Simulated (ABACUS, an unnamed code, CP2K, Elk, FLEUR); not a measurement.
## Sr: energy against volume and a worked fit

The structure is cubic, space group Fm-3m (No. 225). The conventional cell has a = 6.085 Å, b = 6.085 Å, c = 6.085 Å, α = 90.00°, β = 90.00°, γ = 90.00°. Sr (site symmetry m-3m) is surrounded by 12 Sr at 4.30 Å.

The cell was scaled at fixed shape and fractions and run with CP2K, POTENTIAL_UZH Sr GTH-PBE-q10; TZVP-MOLOPT-PBE-GTH basis; PBE, k mesh 8 × 8 × 8 on the cell of 1 atom, fermi-dirac occupations of 0.05 eV, no spin polarisation, no spin-orbit coupling. Energies are those that the program minimises, any entropy of the smearing included. For a metal such a mesh isn't converged to the digits shown.

```tsv
V (Å³/atom)	energy over the lowest row (meV/atom)
52.9402	2.272
54.0666	0.231
55.1929	0.000
56.3193	?
57.4457	4.337
58.5721	8.650
59.6985	14.240
```

Q: Fit the third-order Birch-Murnaghan form, give V0, B0 and B′, and predict the energy left open.

A: With y = (V0/V)^(2/3), E = E0 + (9 V0 B0/16) [(y - 1)³ B′ + (y - 1)² (6 - 4y)]. Least squares through the rows shown give V0 = 54.7816 Å³/atom, E0 = -0.115 meV, B0 = 11.78 GPa (1 eV/Å³ = 160.218 GPa) and B′ = 3.22, with a largest miss of 0.004 meV. At V = 56.3193 the form with these constants gives 1.411 meV; the run gave 1.416 meV an atom. Other set-ups at this level, from all their volumes (Å³/atom, GPa): ABACUS, PseudoDojo NC SR 0.4.1 PBE standard, plane waves: V0 54.694, B0 11.7; the unnamed code, unnamed-code PAW (earlier soft set): V0 54.694, B0 11.7; Elk, all-electron APW+lo, large basis: V0 54.700, B0 11.73; FLEUR, all-electron, FLAPW: V0 54.694, B0 11.7.

Wall-clock times, where recorded: PBE equation of state in the unnamed code, 5.2 s on one thread. The hosts were shared, and the unnamed code was a development build.
